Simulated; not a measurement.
Crystal: MgTe.

```
CELL_PARAMETERS angstrom
0.00000 2.97240 2.97240
2.97240 0.00000 2.97240
2.97240 2.97240 0.00000
ATOMIC_POSITIONS crystal
Te 0.50000 0.50000 0.50000
Mg 0.00000 0.00000 0.00000
```

The cell comes from a database or a generator and needn't be the stable form of this composition.

Base run:

```yaml
Program: an electronic-structure code
Functional: RPBE
Potentials_or_basis: all-electron LAPW, scalar-relativistic
Cutoff: 168 eV (chosen from the basis error)
Basis_error_allowed: 0.001 eV/atom
k_mesh: 8 × 8 × 8
Occupations: gaussian, width 0.05 eV
Spin: no spin polarisation
```

Its results: band gap on the k mesh 0.55 eV, indirect (least direct gap 2.33 eV); pressure 2.1 GPa.

Q: The run is repeated on the same cell with these changes: functional from RPBE to LDA; occupations from gaussian, width 0.05 eV to gaussian, width 0.02 eV. What comes out?

A: Band gap on the k mesh 0.36 eV, indirect (least direct gap 2.01 eV); pressure -2.4 GPa.

Caveats: spin-orbit coupling is left out, which moves the levels of the heavy elements.

A k mesh can miss the band edges.

Wall times with 2 atoms in the input: LDA single point, 3.8 s; RPBE single point, 4.4 s. They ran on one thread of Arm Neoverse V2. Each time covers all that its run computed. The hosts were shared, so the times are rough. The program was a development build.
